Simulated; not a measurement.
## Relativistic treatment of C

```
C
1.0
     0.00000    1.78037    1.78037
     1.78037    0.00000    1.78037
     1.78037    1.78037    0.00000
C
2
Cartesian
  0.0000 0.0000 0.0000
  0.8902 0.8902 0.8902
```

Atoms are numbered in the order listed.

The cell is the one relaxed in the Materials Project (mp-66), not relaxed further here; entries there can be hypothetical.

One fixed cell is solved with r²SCAN by all-electron LAPW under different relativistic treatments. Pressure is positive in compression.

The runs use a Γ-centred 14×14×14 k mesh, Fermi–Dirac smearing of 0.03 eV, basis error target 0.5 meV/atom, no spin polarisation.

```
            setting  P (GPa)  gap over the k mesh and a high-symmetry path (eV)  lowest level at Γ above −25 eV, from the valence-band top or, without a gap, the Fermi level (eV)
scalar-relativistic        ?                                               4.36                                                                                             -22.74
   non-relativistic        ?                                               4.37                                                                                             -22.73
```

Task: Give the missing entry: row "non-relativistic", column "P (GPa)".

Result: -0.19.

Task: Fill in "P (GPa)" for the row "scalar-relativistic".

Result: -0.37.

Time and hardware: of two timed runs behind this (inputs of 2 atoms), the shorter needed 5.8 s of wall time and the longer 8.7 s, on one thread (processor not recorded). Launch command of the longer: `dft run input.yaml --threads 1 --pin off --max-ram 2048MiB --backend cpu --events-out ev --progress --plain --runs-dir out`. The program was a development build.
